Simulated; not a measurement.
# BaFeO3 (Pm-3m): single point with PBE

Aim: the single point of BaFeO3 with PBE.

Everything below comes from runs of the program. Logs are shortened: lines on timing, memory, paths and dates and some standing lists are left out, and cuts for length are marked.

**1. Starting point**

The structure is cubic, space group Pm-3m (No. 221). Conventional cell: a = 4.020 Å, b = 4.020 Å, c = 4.020 Å, α = 90.00°, β = 90.00°, γ = 90.00°. Ba (site symmetry m-3m) has 12 O at 2.84 Å as nearest neighbours. Around Fe (site symmetry m-3m) lie 6 O at 2.01 Å. O (site symmetry 4/mmm) has 2 Fe at 2.01 Å as nearest neighbours.

**2. Single point, PBE, collinear spin, ferromagnetic start**

File input.yaml:

```yaml
crystal:
  lattice:
    - [4.02, 0.0, 0.0]
    - [0.0, 4.02, 0.0]
    - [0.0, 0.0, 4.02]
  atoms:
    - { symbol: Ba, position: [0.0, 0.0, 0.0] }
    - { symbol: Fe, position: [0.5, 0.5, 0.5], spin: 3.0 }
    - { symbol: O, position: [0.5, 0.0, 0.5] }
    - { symbol: O, position: [0.0, 0.5, 0.5] }
    - { symbol: O, position: [0.5, 0.5, 0.0] }
hamiltonian:
  xc: pbe
  pseudopotentials: { kind: paw }
magnetization:
  spin_polarized: true
kpoints:
  mp_grid: { grid: [7, 7, 7] }
scf:
  occupations: { method: gaussian, width: 0.011 }
output:
  forces: true
  stress: true
  eigenvalues: true
  write_density: true
  write_potential: true
  elf: true
  volumetric_format: npy
```

Potentials or basis: built-in PAW.

Command:

```console
$ dft run input.yaml --threads 2 --pin off --max-ram 5632MiB --backend cpu --events-out ev --progress --plain --runs-dir out
```

Standard output:

```text
Warning: RAYON_NUM_THREADS=2 ignored (pool sized by the plan → 2); use --threads N
Engine: dft, x86_64-unknown-linux-gnu
Pseudopotentials: kind: paw
Pseudopotential: Ba, paw, valence charge 10, recommended cutoff 420 eV (normal), Ba.paw
Pseudopotential: Fe, paw, valence charge 16, recommended cutoff 420 eV (normal), Fe.paw
Pseudopotential: O, paw, valence charge 6, recommended cutoff 420 eV (normal), O.paw
Functional definition: PBE
  parameter kappa = 0.804
  parameter beta = 0.06672455060314922
  exchange = pbe_x(kappa = kappa, mu = beta*pi^2/3)
  correlation = pbe_c(beta = beta)
Crystal: 5 atoms, lattice volume = 64.965 Å³
Basis set: ecut = 420 eV, 1309 PW (Γ), exchange–correlation on 54×54×54 points (8 copies of the dense FFT grid, shifted against one another)
Bands: 29, of which v1, the nominal top of the filled ones, is band 22 counted from 1 (21 counted from 0)
Symmetry: 48 space group operations
Space group: Pm-3m (ITA 221), of the structure as read, at distance tolerance 4.0e-5 Å
Magnetic group: BNS 221.92 (UNI 1594), of the structure as read, at distance tolerance 4.0e-5 Å
k-points: 20 of 343
Non-local potential: Ba, projectors of the file, l = 0: 3, l = 1: 2, l = 2: 2, l = 3: 2
Non-local potential: Fe, projectors of the file, l = 0: 3, l = 1: 2, l = 2: 3, l = 3: 1
Non-local potential: O, projectors of the file, l = 0: 2, l = 1: 2, l = 2: 1
PAW form: soft (Blöchl's): semilocal exchange-correlation on the pseudo side does not see the compensation charge
PAW one-centre angular grid: Ba, 194 points (default); XC on 64 Gauss nodes
PAW one-centre angular grid: Fe, 590 points (default); XC on 64 Gauss nodes
PAW one-centre angular grid: O, 110 points (default); XC on 64 Gauss nodes
Initial density: superposition of atomic densities (chi_scale 0.1, normalization cell, long waves kept (reshape's long-wave potential 0.00 eV rms))
Starting moments: Σ|m| = 3 μB on 1 of 5 sites
Initial wavefunctions: pseudopotential atomic-orbital guess
Functional: x = pbe(κ = 0.804, μ = 0.2195149727645171), c = pbe(β = 0.06672455060314922)
SCF iter   1: F=—  HF=-12135.355610 eV  |F-HF|=—  |Δ(HF+E_count)|=         —  Δρ=5.82e-2 (↑5.00e-2 ↓5.82e-2)  dr2=3.03e0  dr2_m=1.09e0  M=3.854 μB ∫|m|=3.907 μB  β_m=0.30  ethr=3.10e-3  ⟨swp⟩=10.6  Hψ=6392  notcnv=0
Mixer restart at iter 1: flushing history
preconditioner: auto → Resta (q_TF=auto, 2.557 Å⁻¹)  ε∞=6.9  [insulator: Δε(μ)=0.133 eV  Ē_g=11.095 eV  σ=0.011 eV  W_gap=0.88  n_scr=18 (ndim 8)  ℏωp=26.9 eV  f_vac=0.000  D(μ)=2.83/eV (n_scr^D=26)  ε∞_Penn≈6.9]
spin=Collinear: Resta preconditioning applied to the charge; magnetization (m = ρ↑ − ρ↓) channel mixes plain (no charge-response kernel on spin).
SCF iter   2: F=—  HF=-12134.817447 eV  |F-HF|=—  |Δ(HF+E_count)|=   5.38e-1  Δρ=4.00e-2 (↑3.36e-2 ↓4.00e-2)  dr2=1.35e0  dr2_m=5.76e-1  M=3.854 μB ∫|m|=3.917 μB  β_m=0.60  ethr=3.10e-3  ⟨swp⟩=2.9  Hψ=1999  notcnv=0  defer=85
SCF iter   3: F=—  HF=-12134.398669 eV  |F-HF|=—  |Δ(HF+E_count)|=   4.19e-1  Δρ=1.52e-2 (↑1.21e-2 ↓1.52e-2)  dr2=3.59e-1  dr2_m=1.54e-2  M=3.877 μB ∫|m|=3.939 μB  β_m=0.55  ethr=3.07e-3  ⟨swp⟩=3.6  Hψ=2102  notcnv=0  defer=85
SCF iter   4: F=—  HF=-12134.411968 eV  |F-HF|=—  |Δ(HF+E_count)|=   1.33e-2  Δρ=5.20e-3 (↑5.20e-3 ↓3.30e-3)  dr2=3.33e-2  dr2_m=6.18e-3  M=3.878 μB ∫|m|=3.945 μB  β_m=0.60  ethr=8.16e-4  ⟨swp⟩=3.0  Hψ=2477  notcnv=0  defer=89
SCF iter   5: F=—  HF=-12134.413001 eV  |F-HF|=—  |Δ(HF+E_count)|=         —  Δρ=5.68e-3 (↑2.25e-3 ↓5.68e-3)  dr2=1.93e-2  dr2_m=6.52e-3  M=3.878 μB ∫|m|=3.939 μB  β_m=0.60  ethr=7.57e-5  ⟨swp⟩=3.0  Hψ=2226  notcnv=0  defer=89
Mixer restart at iter 5: flushing history
SCF iter   6: F=—  HF=-12134.418706 eV  |F-HF|=—  |Δ(HF+E_count)|=   5.71e-3  Δρ=2.79e-3 (↑2.79e-3 ↓1.94e-3)  dr2=2.96e-3  dr2_m=2.58e-3  M=3.878 μB ∫|m|=3.938 μB  β_m=0.74  ethr=4.38e-5  ⟨swp⟩=2.9  Hψ=2332  notcnv=0  defer=89
SCF iter   7: F=—  HF=-12134.418958 eV  |F-HF|=—  |Δ(HF+E_count)|=   2.52e-4  Δρ=2.16e-3 (↑7.10e-4 ↓2.16e-3)  dr2=3.90e-3  dr2_m=6.08e-4  M=3.878 μB ∫|m|=3.936 μB  β_m=0.80  ethr=6.72e-6  ⟨swp⟩=2.8  Hψ=2504  notcnv=0  defer=89
SCF iter   8: F=—  HF=-12134.418893 eV  |F-HF|=—  |Δ(HF+E_count)|=   6.55e-5  Δρ=5.74e-4 (↑2.36e-4 ↓5.74e-4)  dr2=2.67e-4  dr2_m=2.46e-5  M=3.878 μB ∫|m|=3.936 μB  β_m=0.90  ethr=6.72e-6  ⟨swp⟩=2.8  Hψ=2395  notcnv=0  defer=89
SCF iter   9: F=—  HF=-12134.419029 eV  |F-HF|=—  |Δ(HF+E_count)|=   1.37e-4  Δρ=2.36e-4 (↑1.14e-4 ↓2.36e-4)  dr2=6.18e-5  dr2_m=2.85e-6  M=3.878 μB ∫|m|=3.937 μB  β_m=0.95  ethr=6.06e-7  ⟨swp⟩=2.1  Hψ=2134  notcnv=0  defer=89
SCF iter  10: F=—  HF=-12134.419541 eV  |F-HF|=—  |Δ(HF+E_count)|=   5.12e-4  Δρ=3.73e-5 (↑3.73e-5 ↓3.07e-5)  dr2=1.84e-6  dr2_m=3.38e-8  M=3.878 μB ∫|m|=3.937 μB  β_m=0.87  ethr=1.40e-7  ⟨swp⟩=2.0  Hψ=2134  notcnv=0  defer=89
SCF iter  11: F=—  HF=-12134.419541 eV  |F-HF|=—  |Δ(HF+E_count)|=   5.81e-7  Δρ=8.40e-6 (↑6.81e-6 ↓8.40e-6)  dr2=1.00e-7  dr2_m=2.17e-9  M=3.878 μB ∫|m|=3.937 μB  β_m=0.93  ethr=4.18e-9  ⟨swp⟩=2.0  Hψ=2028  notcnv=0  defer=89
SCF iter  12: F=—  HF=-12134.419541 eV  |F-HF|=—  |Δ(HF+E_count)|=   8.52e-8  Δρ=8.00e-6 (↑4.37e-6 ↓8.00e-6)  dr2=8.34e-8  dr2_m=2.54e-9  M=3.878 μB ∫|m|=3.937 μB  β_m=0.97  ethr=2.28e-10  ⟨swp⟩=2.0  Hψ=2019  notcnv=0  defer=89
SCF iter  13: F=-12134.419541 eV  HF=-12134.419541 eV  |F-HF|=4.66e-10  |Δ(HF+E_count)|=   1.13e-9  Δρ=5.26e-7 (↑4.64e-7 ↓5.26e-7)  dr2=3.94e-10  dr2_m=5.67e-11  M=3.878 μB ∫|m|=3.937 μB  ethr=1.89e-10  ⟨swp⟩=14.6  Hψ=8822  notcnv=0
SCF 1 converged in 13 iterations: F = -12134.419541 eV  dr2 = 3.94e-10
SCF converged after 13 iterations
Magnetization: 3.8776 μB (23.9388 up, 20.0612 down)
Absolute magnetization: 3.9408 μB (∫|ρ↑−ρ↓|, with the PAW one-centre terms)
Spin contamination: 0.0740 ħ² per cell (⟨S²⟩ above its minimum at these occupations)
Per-site moments (μB) at R_I (Å): [(0.012921921981062916, 1.1725598199025924), (3.0155080841666555, 0.8291249999999999), (0.1793298353297898, 0.8291249999999999), (0.17932983532978902, 0.8291249999999999), (0.17932983532978944, 0.8291249999999999)]
Free energy (F): -12134.419541 eV
Harris-Foulkes:  -12134.419541 eV  (|F-HF|=4.66e-10)
Internal energy: -12134.419405 eV  (E = F + TS)
E sigma→0 (E₀):  -12134.419473 eV
Entropy (-TS):   -0.000136 eV (-0.027 meV/atom)
Fermi energy:    10.254460 eV
--- Per-component energies (eV) ---
  E_band       = -328.287190
  E_kinetic    = 1030.030221
  E_local      = -4222.094839  (includes V_loc(G=0)·N_el)
  E_nonlocal   = 420.295414
  E_hartree    = 1722.547842
  E_xc         = -505.923320
  E_vxc        = -567.981151  (∫ρ·V_xc dr)
  E_paw        = -7061.909415  (= ΣΔE_a)
  E_vpaw       = -433.640227  (= ΣTr[D̂ρ^β])
  E_aug_tail   = 0.007707  (compensation charges beyond the density's cutoff)
  E_ewald      = -3517.373015
  E_smearing   = -0.000136  (= −TS)
  E_closure    = 0.000000  (closes the sum)
  Σ components = -12134.419541   (vs F -12134.419541, Δ=0.00e0)
--- Forces (eV/Å), atoms counted from 1 ---
  atom   1  Ba    -0.00000000     0.00000000     0.00000000
  atom   2  Fe     0.00000000     0.00000000     0.00000000
  atom   3  O      0.00000000    -0.00000000     0.00000000
  atom   4  O      0.00000000     0.00000000    -0.00000000
  atom   5  O      0.00000000     0.00000000    -0.00000000
  max |Σ_I F_I| component: 2.44e-28 eV/Å
--- Stress (GPa, compression-positive) ---
       -5.889165       0.000000       0.000000
        0.000000      -5.889165       0.000000
        0.000000       0.000000      -5.889165
  P = ⅓ Tr σ = -5.8892 GPa (-58.892 kbar)
--- Band table (eV; the first three rows and the last of 40) ---
  k-point 0 ↑: bands = ["-80.1004", "-46.0665", "-46.0665", "-46.0665", "-14.8189", "-7.5533", "-6.5707", "-6.5707", "-0.0190", "-0.0190", "-0.0190", "6.5334", "6.5334", "6.5334", "6.5390", "6.5390", "6.5390", "7.6445", "7.6445", "8.4637", "8.4637", "8.4637", "9.3636", "9.3636", "9.3636", "15.0485", "15.0485", "16.2638", "17.9994"]
  k-point 1 ↑: bands = ["-80.1004", "-46.0667", "-46.0665", "-46.0665", "-14.7982", "-7.5552", "-6.6105", "-6.5652", "0.0163", "0.0163", "0.0559", "5.8495", "6.3771", "6.3771", "6.5419", "6.5474", "6.5474", "7.6447", "7.9866", "8.3221", "8.5218", "8.5218", "9.3306", "9.3306", "9.4041", "15.3754", "15.4170", "16.7325", "18.0417"]
  k-point 2 ↑: bands = ["-80.1004", "-46.0671", "-46.0665", "-46.0665", "-14.7507", "-7.5864", "-6.6662", "-6.5529", "0.0982", "0.0982", "0.2200", "4.9503", "6.1881", "6.1881", "6.4013", "6.4013", "6.5484", "7.6454", "7.9098", "8.0335", "8.6307", "8.6307", "9.2929", "9.2929", "9.7446", "16.1330", "16.3383", "17.9595", "18.1457"]
  k-point 19 ↓: bands = ["-76.2967", "-42.3577", "-42.3577", "-42.3577", "-14.5592", "-6.5192", "-6.4247", "-6.4247", "-0.5617", "-0.5617", "-0.4629", "4.2793", "5.8584", "5.8584", "7.3049", "7.4610", "7.4610", "9.7783", "9.7783", "9.8592", "11.5667", "11.5828", "11.5828", "13.8393", "13.8393", "16.8413", "16.8786", "16.8786", "19.7790"]
```

Run time: 4.5 s. Hardware: 2 threads of Intel Xeon Platinum 8175M at 2.50GHz (Skylake/Cascade Lake), shared host; peak memory 0.42 GiB.

What came out:

* Free energy: -12134.4195 eV
* Pressure: -5.9 GPa
* Band gap on the k mesh: none (metal or under the smearing width)
* Net moment: 3.88 μB per cell
* Absolute moment: 3.94 μB per cell
* Site moments: Ba +0.01; Fe +3.02; O +0.18 μB

Levels at points of the mesh, in eV from the Fermi level:
Spin up:
```
           k point  band 21  band 22  band 23  band 24  band 25  band 26  band 27  band 28
(0.00, 0.00, 0.00)    -1.79    -1.79    -0.89    -0.89    -0.89     4.79     4.79     6.01
```
Spin down:
```
           k point  band 17  band 18  band 19  band 20  band 21  band 22  band 23  band 24
(0.00, 0.00, 0.00)    -1.39    -0.57    -0.57    -0.57    -0.36    -0.36    -0.36     0.45
```

Caveat: the pressure holds a Pulay correction of +0.6 GPa for the finite cutoff; a cell with one magnetic atom can't hold antiferromagnetic order, which such compounds often take; semilocal functionals often make such compounds metallic where correlation or magnetic order opens a gap, which also shifts bond lengths. With open d or f shells a metallic result of PBE can be an artefact of self-interaction; +U or a hybrid may open a gap.
